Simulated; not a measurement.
**A point defect in Si**

These are results of an electronic-structure code, DFT PBE, scalar-relativistic, plane waves, PAW, not measurements. (420 eV cutoff, 5×4×4 k-mesh, Gaussian smearing of 0.02 eV, collinear spin in charge +1, -1 alone)

Host crystal, relaxed:

```yaml
crystal:
  lattice:
    - [3.85128, 0.00000, 0.00000]
    - [-1.92564, 3.33531, 0.00000]
    - [0.00000, 0.00000, 6.36502]
  atoms:
    - { symbol: Si, position: [0.33333, 0.66667, 0.06293] }
    - { symbol: Si, position: [0.66667, 0.33333, 0.56293] }
    - { symbol: Si, position: [0.33333, 0.66667, 0.43707] }
    - { symbol: Si, position: [0.66667, 0.33333, 0.93707] }
```

Supercell of 16 atoms, rows in host cell vectors: 0 0 1; 2 0 0; 0 2 0. Atoms relax at the host's cell, keeping the symmetry that the supercell leaves at the site. The cell is small, so energies carry finite-size errors of tenths of an eV. The host's Kohn–Sham gap is 0.45 eV. Atoms are taken from and returned to the elements' standard states. Charged cells are corrected for image charges with the computed static dielectric tensor (mean 13.0) and aligned with the host's potential at far atoms (alignment terms reach 0.39 eV; the program doubts the alignment in some charges, where it is up to 0.39 eV). No band-filling term is added, and the Fermi level counts from the host's valence band top.

Starting moments were lost in some runs.

The defect is an interstitial at (0.000, 0.000, 0.250) of the host cell.

| charge | E_f at the valence band top (eV) | over the neutral state (eV) | moment (μB) | largest move (Å) | atoms near the site |
| --- | --- | --- | --- | --- | --- |
| +1 | 1.87 | 0.81 | 0.00 | 0.10 | 6 Si at 2.43 Å |
| 0 | 1.06 | 0.00 | 0.00 | 0.09 | 6 Si at 2.43 Å |
| -1 | 0.67 | -0.39 | 0.00 | 0.07 | 6 Si at 2.45 Å |

Among the charges computed the stable one is -1 at the valence band top and stays so across the gap. In charge +1, 0 the extra carrier would gain by moving to a band edge of the host, so it isn't bound in the gap. In charge +1, 0, -1 the cell has partly filled bands: a level of the defect may be part filled, the carrier may sit in the host's bands, or levels may cross between the k points, so transitions that involve it are doubtful. Other sites of the defect weren't tried.

Task: Which element is it? Judge by the nearest distance in charge 0 and covalent radii.
A. H
B. Rb
C. Ba
D. O
E. Cs

Result: D. The nearest neighbour is Si at 2.43 Å, and the summed covalent radii with Si are 3.26 Å for Ba, 3.55 Å for Cs, 1.42 Å for H, 1.77 Å for O, 3.31 Å for Rb, so O fits best. Bonds can miss such sums by a tenth of an ångström or more.

This form isn't the element's structure at ambient conditions.

Cost: 4 runs of about 12 core-minutes in all, on Arm Neoverse V1 (shared hosts).